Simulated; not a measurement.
Runs of the program on GeSe. The structure is cubic, space group Fm-3m (No. 225). Conventional cell: a = 5.617 Å, b = 5.617 Å, c = 5.617 Å, α = 90.00°, β = 90.00°, γ = 90.00°. Se (site symmetry m-3m) has 6 Ge at 2.81 Å as nearest neighbours. Ge (site symmetry m-3m) has 6 Se at 2.81 Å as nearest neighbours. Measurements of this composition are mostly on another form, of space group No. 62.

```tsv
task	level	spin	cell	k mesh	points for each segment of the path	gap on the mesh (eV)	pressure (GPa)	relaxed volume (Å³/atom)
relaxation of cell and atoms	RPBE	off	relaxed	8 × 8 × 8	-	0.06	0.0	23.41
relaxation of cell and atoms	LDA	off	relaxed	8 × 8 × 8	-	0.34	0.0	20.99
band structure	revPBE	off	as given	8 × 8 × 8	14	0.12	(b)	-
band structure	LDA	SOC, no magnetisation	as given	6 × 6 × 6	14	0.18	-3.6	-
relaxation of cell and atoms	revPBE	off	relaxed	8 × 8 × 8	-	(c)	0.0	(a)
```

Alike in all rows: potentials or basis built-in PAW; cutoff (eV) 420; smearing fermi-dirac 0.05 eV.

Q: Estimate the missing entries.

A: (a) 23.21; (b) 2.7; (c) 0.03.

Caveats: the PAW data sets come from PBE, with cores solved anew for the run's functional, which leaves a small shift of forces and pressure; the plane-wave basis is chosen anew once the cell has moved, so the energies of steps on either side of that aren't comparable (some runs); the k mesh misses the band edges, so the gap on the mesh is wider than the one along the path (some runs).

A k mesh can miss the band edges, and rows without SOC leave out spin-orbit coupling on Ge, Se.

Wall time of the runs with 2 atoms in the input: revPBE band structure, 1.2 s; revPBE cell relaxation, 2.5 s; RPBE cell relaxation, 2.5 s; LDA cell relaxation, 3.2 s; LDA band structure with spin-orbit coupling, 5.6 s. They ran on 2 threads of Intel Xeon 6975P-C (Granite Rapids). The times give a sense of scale, and aren't a controlled comparison. The hosts were shared, so the times are rough. The program was a development build.
